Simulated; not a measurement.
The system is VO2.

```
V O
1.0
     4.47875    0.00000    0.00000
     0.00000    4.52951    0.00000
     0.00000    0.00000    3.03751
V O
2 4
Cartesian
  2.2394 2.2648 0.0000
  0.0000 0.0000 1.5188
  3.5394 0.8682 0.0000
  0.9393 3.6613 0.0000
  3.1787 3.1329 1.5188
  1.3000 1.3966 1.5188
```

The cell is a database's computed one.

```yaml
Program: an electronic-structure code
Task: relaxation of cell and atoms
Functional: PBEsol
Potentials_or_basis: built-in PAW
Cutoff: "420 eV (not typed: the program's choice for these potentials)"
k_mesh: 6 × 6 × 9
Occupations: fermi-dirac, width 0.05 eV
Spin: collinear spin, ferromagnetic start
Starting_moments: "[2.0, 2.0, 0.0, 0.0, 0.0, 0.0] μB"
```

At the start: volume 10.27 Å³/atom.

Q: Where does the relaxation end?

A: It ends after 9 steps and the volume is 9.61 Å³/atom (-6.4 %); space group P4_2/mnm (No. 136, to 0.05 Å); moment 1.96 μB per cell.

The path:
| step | energy change (eV) | largest force (eV/Å) | volume (Å³) |
| --- | --- | --- | --- |
| 1 | 0.0000 | 0.3160 | 61.62 |
| 2 | -0.3721 | 0.5133 | 59.06 |
| 3 | -0.4690 | 0.1244 | 56.99 |
| 4 | -0.4790 | 0.0186 | 57.64 |
| 5 | -0.4784 | 0.0055 | 57.76 |
| 6 | -0.4786 | 0.0004 | 57.74 |
| 7 | -0.4690 | 0.0003 | 57.74 |
| 8 | -0.4696 | 0.0009 | 57.67 |
| 9 | -0.4692 | 0.0009 | 57.67 |

Final structure:
```xyz
6
Lattice="4.5362 0.0000 0.0000 0.0000 4.5373 0.0000 0.0000 0.0000 2.8017" Properties=species:S:1:pos:R:3 pbc="T T T"
V     2.2681    2.2687    0.0000
V     0.0000    0.0000    1.4009
O     3.6242    0.9115    0.0000
O     0.9120    3.6258    0.0000
O     3.1801    3.1801    1.4009
O     1.3561    1.3572    1.4009
```

Caveat: the plane-wave basis is chosen anew once the cell has moved, so the energies of steps on either side of that aren't comparable; the pressure holds a Pulay correction of +0.9 GPa for the finite cutoff; the PAW data sets come from PBE, with cores solved anew for the run's functional, which leaves a small shift of forces and pressure.

The PBEsol cell relaxation behind this (6 atoms in its input) took 42 s of wall time on 2 threads of Intel Xeon 6975P-C (Granite Rapids), with a peak memory of 0.56 GiB. The command was `dft run input.yaml --threads 2 --pin off --max-ram 5632MiB --backend cpu --events-out ev --progress --plain --runs-dir out`. The host was shared with other jobs. The program was a development build.
